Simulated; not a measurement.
Runs of the program on VRu. It takes space group Pm-3m (No. 221, cubic). Conventional cell: a = 2.990 Å, b = 2.990 Å, c = 2.990 Å, α = 90.00°, β = 90.00°, γ = 90.00°. Around Ru (site symmetry m-3m) lie 8 V at 2.59 Å. Around V (site symmetry m-3m) lie 8 Ru at 2.59 Å.

```csv
spin,k mesh,gap on the mesh (eV),pressure (GPa),moment (μB)
"collinear, antiferromagnetic start",9 × 9 × 9,none,-4.7,0.41
off,9 × 9 × 9,none,(a),-
"collinear, ferrimagnetic start",9 × 9 × 9,none,-4.7,0.41
"collinear, ferromagnetic start",9 × 9 × 9,none,-4.7,0.41
"non-collinear, random start",7 × 7 × 7,none,-5.2,0.00
```

Alike in all rows: task single point; level PBEsol; potentials or basis built-in PAW; cell as given; cutoff (eV) 420; smearing fermi-dirac 0.05 eV.

Q: Fill in the values left out.

A: (a) -5.0.

Caveats: the PAW data sets come from PBE, with cores solved anew for the run's functional, which leaves a small shift of forces and pressure; the starting moments weren't kept (some runs).

A k mesh can miss the band edges, and the runs leave out spin-orbit coupling on Ru.

A gap of «none» marks a metal or a gap under the smearing width.

Run times: 5 timed runs behind this (PBEsol single point; inputs of 2 atoms) took 0.42 to 4.9 s of wall time each (median 2.1 s), on 2 threads of Intel Xeon 6975P-C (Granite Rapids). The hosts were shared, so the times are rough. The program was a development build.
